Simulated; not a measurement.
# Convergence of WO2 with the k-point mesh

Level of theory: DFT PBEsol, scalar-relativistic, plane waves, PAW.

```
W O
1.0
     3.19732    0.02676    0.01580
     0.04029    4.80061    0.02010
    -3.13918   -0.00650    4.81420
W O
2 4
Direct
  0.00811 0.50911 0.01689
  0.97666 0.01988 0.52283
  0.71604 0.67553 0.20670
  0.29530 0.22801 0.30588
  0.28412 0.29905 0.79681
  0.69712 0.84143 0.69259
```

| Quantity | Value |
| --- | --- |
| plane-wave cutoff | 420 eV |
| occupation rule | Gaussian smearing, 0.1 eV |
| spin treatment | unpolarised |

The atoms are held and the k-point mesh is swept. Energies are extrapolated to zero smearing and count from the reference run, 10×6×6. The cell was strained and its atoms displaced at random, so that forces don't vanish. The meshes are Γ-centred. Spin–orbit coupling is left out. Pressure is positive in compression.

Times are rough; the reference took 31 s on 1 thread of Intel(R) Xeon(R) Processor @ 2.70GHz, on a shared host, peak memory 0.58 GiB.

(1) One run gave ΔE = -9.23 meV/atom and P = -15.29 GPa. Which k-point mesh did it use, of 1×1×1, 2×2×2, 4×2×2, 4×4×4, 6×4×4, 8×4×4?

Results:

(1) 4×2×2. All runs:

```csv
mesh,ΔE (meV/atom),P (GPa),largest change of a force component (eV/Å),irreducible points,wall time (s)
1×1×1,450,-14.27,3.434,1,1.5
2×2×2,-4.41,-15.78,1.793,8,2.8
4×2×2,-9.23,-15.29,0.235,12,4
4×4×4,-3.92,-15.23,0.123,36,7.1
6×4×4,-0.85,-15.18,0.067,52,9.9
8×4×4,-1.97,-15.20,0.035,68,15
10×6×6,0.00,-15.17,0.000,184,31
```